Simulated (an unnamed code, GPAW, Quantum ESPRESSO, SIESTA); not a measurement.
One calculation of SrNbO3, 4 ways

```
Nb Sr O
1.0
     4.06969    0.00000    0.00000
     0.00000    4.06969    0.00000
     0.00000    0.00000    4.06969
Nb Sr O
1 1 3
Direct
  0.00000 0.00000 0.00000
  0.50000 0.50000 0.50000
  0.50000 0.00000 0.00000
  0.00000 0.00000 0.50000
  0.00000 0.50000 0.00000
```

The cell comes from a database or a generator and needn't be the stable form of this composition.

Alike in all runs: task band structure; functional LDA; k mesh 7 × 7 × 7; occupations fermi-dirac, width 0.05 eV; no spin polarisation; no spin-orbit coupling. LDA stands for any of its common fits. Pressure is positive in compression and, in plane waves, holds the error of the finite cutoff.

```tsv
program and potentials	plane-wave cutoff (eV)	notes	pressure (GPa)
GPAW, the program's PAW data sets (release 1.2.1) made for this functional	800	-	-12.75
unnamed code, all-electron LAPW, scalar-relativistic	-	-	?
SIESTA, files PseudoDojo sr-lda-0.4.1-standard, DZP (energy shift 0.003 Ry; two zetas on semicore shells; d shell added on Sr)	-	atomic basis	-7.64
Quantum ESPRESSO, GBRV 1.5 LDA	612	-	-11.10
```

Question: Estimate from the other rows what the run with the unnamed code, all-electron LAPW, scalar-relativistic gave.

Answer: Pressure -11.19 GPa. The other rows, which needn't bracket it: pressure -12.75 to -7.64.

Wall times with 5 atoms in the input: LDA band structure in the unnamed code, 16 s on 4 threads. Time covers all that its run computed. The hosts were shared, so the times are rough. The unnamed code was a development build. Quantum ESPRESSO was version 7.5.
